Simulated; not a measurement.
Crystal: CaCl2 (Hydrophilite).

```
Ca Cl
1.0
     6.24000    0.00000    0.00000
     0.00000    6.43000    0.00000
     0.00000    0.00000    4.20000
Ca Cl
2 4
Direct
  0.50000 0.50000 0.50000
  0.00000 0.00000 0.00000
  0.22500 0.82500 0.50000
  0.77500 0.17500 0.50000
  0.72500 0.67500 0.00000
  0.27500 0.32500 0.00000
```

- Program: an electronic-structure code
- Task: relaxation of cell and atoms
- Functional: LDA
- Potentials or basis: built-in PAW
- Cutoff: 420 eV (not typed: the program's choice for these potentials)
- k mesh: 5 × 4 × 6
- Occupations: fermi-dirac, width 0.05 eV
- Spin: no spin polarisation

At the start: volume 28.09 Å³/atom.

Task: How do energy, volume and symmetry change on relaxing?

Result: It ends after 8 steps and the volume is 25.60 Å³/atom (-8.8 %); space group Pnnm (No. 58, to 0.05 Å).

Step by step:
| step | energy change (eV) | largest force (eV/Å) | volume (Å³) |
| --- | --- | --- | --- |
| 1 | 0.0000 | 0.2157 | 168.52 |
| 2 | -0.1188 | 0.1039 | 154.76 |
| 3 | -0.1279 | 0.0357 | 156.22 |
| 4 | -0.1319 | 0.0319 | 155.70 |
| 5 | -0.1366 | 0.0093 | 154.39 |
| 6 | -0.1368 | 0.0109 | 153.38 |
| 7 | -0.1372 | 0.0015 | 153.63 |
| 8 | -0.1370 | 0.0015 | 153.63 |

Final structure:
```
Ca Cl
1.0
     6.02297    0.00000    0.00000
     0.00000    6.30763    0.00000
     0.00000    0.00000    4.04377
Ca Cl
2 4
Direct
  0.50000 0.50000 0.50000
  0.00000 0.00000 0.00000
  0.24260 0.84625 0.50000
  0.75740 0.15375 0.50000
  0.74260 0.65375 0.00000
  0.25740 0.34625 0.00000
```

Caveat: the plane-wave basis is chosen anew once the cell has moved, so the energies of steps on either side of that aren't comparable; the PAW data sets come from PBE, with cores solved anew for the run's functional, which leaves a small shift of forces and pressure.

The LDA cell relaxation behind this (6 atoms in its input) took 2.6 min of wall time on 2 threads of Intel Xeon at 2.5 GHz (Skylake/Cascade Lake), with a peak memory of 0.5 GiB. Command: `dft run input.yaml --threads 2 --pin off --max-ram 5632MiB --backend cpu --events-out ev --progress --plain --runs-dir out`. The host was shared with other jobs. The program was a development build.
